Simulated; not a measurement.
Method: DFT PBE, scalar-relativistic, plane waves, PAW. Cutoff 420 eV, Γ-centred meshes of about 0.25 Å⁻¹ or finer for metals and 0.3 Å⁻¹ for insulators (2π included), Gaussian smearing. Collinear spin where magnetic atoms keep a moment.

These are static total energies at zero pressure.

Compare these two cells of FeSb, each relaxed at this level.

A. (ferromagnetic moments up to 2.2 μB) Space group P6/mmm (No. 191), hexagonal, a = 5.418 Å, c = 4.372 Å. Around Fe lie 6 Sb at 2.69–2.71 Å and 4 Fe at 2.71 Å; Sb on a site of symmetry -6m2 is surrounded by 6 Fe at 2.69 Å and 3 Sb at 3.13 Å; around Sb on a site of symmetry 6/mmm lie 6 Fe at 2.71 Å.

B. (ferromagnetic moments up to 1.4 μB) Space group P6_3/mmc (No. 194), hexagonal, a = 4.026 Å, c = 5.004 Å. Fe has 2 Fe at 2.50 Å and 6 Sb at 2.64 Å; Sb is surrounded by 6 Fe at 2.64 Å.

Problem. Which would you expect to be lower, and how large is the difference?

Solution. B is lower, by 109 meV/atom. A has the CoSn type, space group P6/mmm (No. 191), 18.5 Å³/atom and no gap on its mesh; B has the nickel arsenide type, space group P6_3/mmc (No. 194), 17.6 Å³/atom and no gap. The denser one is the lower, and pressure would at first widen the difference. Both come from trial cells of a structure search. The search's lowest cell is the arrangement of B with opposed moments up to 1.7 μB, 21 meV/atom below it. B has the structure into which a cell as deposited in COD relaxes.

These runs have no spin–orbit coupling, which can matter for Sb. The magnetic state reached may not be the lowest. Cells relaxed within their symmetry can be saddle points. Some candidate types were left out of the draw beforehand, so a known form may be missing.

Timing: 5 of the runs behind this (PBE cell relaxation; inputs of 4 to 8 atoms) took 2.6 to 14 min of wall time each (median 3.5 min), on one thread of Arm Neoverse V1. Launch command: `dft run input.yaml --threads 1 --pin off --max-ram 2560MiB --backend cpu --events-out ev --progress --plain --runs-dir out`. The hosts were shared with other jobs. The program was a development build.
